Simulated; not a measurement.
EuAl2Ge2:

```xyz
5
Lattice="4.2140 0.0000 0.0000 -2.1070 3.6494 0.0000 0.0000 0.0000 7.3200" Properties=species:S:1:pos:R:3 pbc="T T T"
Eu    0.0000    0.0000    0.0000
Ge    2.1070    1.2165    5.3553
Ge    0.0000    2.4330    1.9647
Al    2.1070    1.2165    2.6476
Al    0.0000    2.4330    4.6724
```

* Program: an electronic-structure code
* Task: relaxation of cell and atoms
* Functional: PBE
* Dispersion: D3(BJ)
* Potentials or basis: built-in PAW
* Cutoff: 420 eV (not typed: the program's choice for these potentials)
* k mesh: 7 × 7 × 4
* Occupations: fermi-dirac, width 0.05 eV
* Spin: collinear spin, ferromagnetic start
* Starting moments: [7.0, 0.0, 0.0, 0.0, 0.0] μB

At the start: volume 22.51 Å³/atom.

Question: How do energy, volume and symmetry change on relaxing?

Answer: It ends after 5 steps and the volume is 21.44 Å³/atom (-4.8 %); space group P-3m1 (No. 164, to 0.05 Å); moment 6.84 μB per cell.

The path:
| step | energy change (eV) | largest force (eV/Å) | volume (Å³) |
| --- | --- | --- | --- |
| 1 | 0.0000 | 0.3541 | 112.57 |
| 2 | -0.1010 | 0.0374 | 105.80 |
| 3 | -0.1045 | 0.0206 | 107.34 |
| 4 | -0.1047 | 0.0037 | 107.20 |
| 5 | -0.1032 | 0.0038 | 107.20 |

Final structure:
```yaml
crystal:
  lattice:
    - [4.20786, 0.00000, 0.00000]
    - [-2.10393, 3.64411, 0.00000]
    - [0.00000, 0.00000, 6.99105]
  atoms:
    - { symbol: Eu, position: [0.00000, 0.00000, 0.00000] }
    - { symbol: Ge, position: [0.66667, 0.33333, 0.73910] }
    - { symbol: Ge, position: [0.33333, 0.66667, 0.26090] }
    - { symbol: Al, position: [0.66667, 0.33333, 0.36742] }
    - { symbol: Al, position: [0.33333, 0.66667, 0.63258] }
```

Caveat: the plane-wave basis is chosen anew once the cell has moved, so the energies of steps on either side of that aren't comparable; without U or exact exchange the f levels are misplaced, which can shift volumes.

Cost: the PBE+D3(BJ) cell relaxation behind this (5 atoms in its input) took 20 s (wall time) on 2 threads of Intel Xeon 6975P-C (Granite Rapids), with a peak memory of 0.58 GiB. Command: `dft run input.yaml --threads 2 --pin off --max-ram 5632MiB --backend cpu --events-out ev --progress --plain --runs-dir out`. The host was shared, and the program was a development build.
